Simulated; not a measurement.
**BaCd: strain energy, fitted**

BaCd, Pm-3m, a = 4.264 Å. The structure is a Materials Project entry; whether it is the stable form wasn't checked. The program: PBE, PAW, 420 eV, Γ-centred 10×10×10 mesh on 2 atoms, Gaussian smearing 0.10 eV; no spin polarisation. Series: uniaxial strain along a, with b, c and atoms relaxed; x is the strain in per cent. y is the free energy over the unstrained cell, V0 = 38.776 Å³/atom.

| x (%) | y (meV/atom) |
| --- | --- |
| -6.0 | 12.83 |
| -4.0 | 5.65 |
| -2.0 | ? |
| 0.0 | 0.00 |
| 2.0 | 1.30 |
| 4.0 | 5.09 |
| 6.0 | 11.21 |

Fit y = c2 x² + c3 x³ to the other rows, turn c2 into a modulus, and predict the missing energy.

Least squares on the rows shown. y = 0.3342 x² − 0.003801 x³. In eV per unit strain² c2 is 3.342; this is Young's modulus along the axis (E = ½ Y V0 ε²): 2 × 3.342 × 160.2 / (38.776) = 28 GPa. At x = -2.0 the fit asked for gives 1.37 meV/atom. The run gave 1.38 meV/atom, so the fit is 0.01 meV/atom too low, within the rms miss on the fitted rows (0.03 meV/atom).

Wall times with 2 atoms in the input, where recorded: PBE single point, 5.2 s; PBE cell relaxation (6 runs), 38 to 56 s each. They ran on one thread (processor not recorded). Each time covers all that its run computed. The program was a development build.
